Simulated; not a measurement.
RbPbCl3, space group Pm-3m: an equation of state with a fit, run with the DFT code, driven from Python.

The script, `rbpbcl3.py`:
```python
import dft as az
import numpy as np
from scipy.optimize import curve_fit

VECTORS = np.array([
    [5.723076, 0.0, 0.0],
    [0.0, 5.723076, 0.0],
    [0.0, 0.0, 5.723076],
])
SITES = [
    ("Rb", (0.5, 0.5, 0.5)),
    ("Pb", (0.0, 0.0, 0.0)),
    ("Cl", (0.5, 0.0, 0.0)),
    ("Cl", (0.0, 0.5, 0.0)),
    ("Cl", (0.0, 0.0, 0.5)),
]


def build(cell):
    crystal = az.Crystal(lattice=az.Lattice.of(cell))
    for symbol, position in SITES:
        crystal = crystal.atom(symbol, position)
    return crystal

def vinet(v, e0, v0, b0, b1):
    eta = (v / v0) ** (1 / 3)
    return e0 + 2 * b0 * v0 / (b1 - 1) ** 2 * (2 - (5 + 3 * b1 * (eta - 1) - 3 * eta) * np.exp(-1.5 * (b1 - 1) * (eta - 1)))

volumes, energies = [], []
for scale in np.linspace(0.88, 1.12, 7):
    cell = VECTORS * scale ** (1 / 3)
    job = (
        build(cell).calculation()
        .basis(550)
        .occupations("fixed")
        .functional("pbesol")
        .scf(max_iterations=100)
        .kpoints(4, 4, 4)
    )
    r = job.run(threads=1).report
    volumes.append(abs(np.linalg.det(cell)) / len(SITES))
    energies.append(r["free_energy_ev"] / len(SITES))
    print(f"V = {volumes[-1]:8.4f} A^3/atom  F = {energies[-1]:.5f} eV/atom")

guess = (min(energies), volumes[int(np.argmin(energies))], 0.5, 4.5)
(e0, v0, b0, b1), _ = curve_fit(vinet, np.array(volumes), np.array(energies), p0=guess, maxfev=20000)
print(f"Vinet fit: V0 = {v0:.4f} A^3/atom, B0 = {160.21766 * b0:.1f} GPa, B1 = {b1:.2f}")
print("largest residual", round(1000 * float(np.abs(vinet(np.array(volumes), e0, v0, b0, b1) - energies).max()), 3), "meV/atom")
```

From its runs, with one value withheld:

| V (Å³/atom) | F less the lowest row shown (meV/atom) |
| --- | --- |
| 32.991 | ? |
| 34.491 | 0.80 |
| 35.991 | 0.00 |
| 37.490 | 8.13 |
| 38.990 | 23.28 |
| 40.489 | 43.92 |
| 41.989 | 68.85 |

What is the missing energy at 32.991 Å³ an atom?

A third-order Birch-Murnaghan fit, E = E0 + (9 V0 B0 / 16) [(t - 1)³ B' + (t - 1)² (6 - 4t)] with t = (V0/V)^(2/3), through the 6 rows shown gives V0 = 35.347 Å³, B0 = 24.8 GPa, B' = 4.72 and E0 = -0.88 meV. At V = 32.991 Å³, t = 1.04704, and the fit extrapolates to 13.00 meV. The run gave 12.98 meV, a miss of 0.02 meV.

Caveats:
- Spin-orbit coupling, which matters for elements this heavy, is left out.
- This cell is a computed structure, which may not be the phase found in nature.
- Run time: 25 s on 1 thread of Arm Neoverse V1, on a shared host, peak memory 0.57 GiB.
